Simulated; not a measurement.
The system is Ag.

```
CELL_PARAMETERS angstrom
1.47305 0.85046 7.20465
-1.47305 0.85046 7.20465
0.00000 -1.70093 7.20465
ATOMIC_POSITIONS crystal
Ag 0.22228 0.22228 0.22228
Ag 0.77772 0.77772 0.77772
Ag 0.00000 0.00000 0.00000
```

This isn't the form of Ag at room conditions, which is fcc.

Program: an electronic-structure code. Alike in all runs: task band structure; potentials or basis all-electron LAPW, scalar-relativistic; no spin polarisation; cell as given; k mesh 10 × 10 × 10; cutoff (eV) 214; smearing fermi-dirac 0.05 eV; basis error allowed 0.002 eV/atom.

Q: Order these runs on this cell by their pressure, lowest first.
A. level PBEsol
B. level LDA
C. level r2SCAN

A: B (-11.5 GPa), A (-7.2 GPa), C (-3.6 GPa).

Run times: 3 timed runs behind this (inputs of 3 atoms) needed 27 to 33 s of wall time each, on 2 threads of Arm Neoverse V1. The hosts were shared with other jobs. The program was a development build.
